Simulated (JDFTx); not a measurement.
## HRh under changes of volume

One of the cells (8.151 Å³/atom); the others are scaled copies at fixed shape and fractional positions:

```
Rh H
1.0
     0.00000    2.01248    2.01248
     2.01248    0.00000    2.01248
     2.01248    2.01248    0.00000
Rh H
1 1
Direct
  0.00000 0.00000 0.00000
  0.50000 0.50000 0.50000
```

The cell comes from a database or a generator and needn't be the stable form of this composition.

* Program: JDFTx 1.7.0 (patched build)
* Functional: PBE
* Potentials or basis: PseudoDojo-SR-PBE-0.5-standard
* Cutoff: 1197 eV
* Density cutoff: 9578 eV
* k mesh: 11 × 11 × 11
* Occupations: fermi-dirac, width 0.05 eV
* Spin: no spin polarisation

```tsv
volume (Å³/atom)	energy over the lowest point (meV/atom)	pressure (GPa)
7.662	32.91	19.9
7.825	?	?
7.988	5.32	7.7
8.151	0.19	2.5
8.314	0.00	-2.0
8.477	4.21	-6.1
8.640	12.34	-9.8
```

Task: What does the run at 7.825 Å³/atom give?

Result: Energy over the lowest point 16.00 meV/atom; pressure 13.5 GPa.

Worked out: A Birch-Murnaghan fit of order 3 (a polynomial in V^(-2/3)) to the other rows has its minimum at 8.24 Å³/atom with B0 = V·E''(V) = 230 GPa and B' = 4.8. It gives 16.00 meV/atom at 7.825 Å³/atom, against the run's 16.00, and -dE/dV = 13.4 GPa, against 13.5.

Energies are extrapolated to zero smearing.

Run times: 7 timed runs behind this (PBE equation of state; inputs of 2 atoms) needed 35 to 62 s of wall time each (median 61 s), on one thread of Arm Neoverse V1. Launch command: `jdftx -c 1 -i HRh.in -o HRh.out`. The hosts were shared with other jobs, which can slow a run.
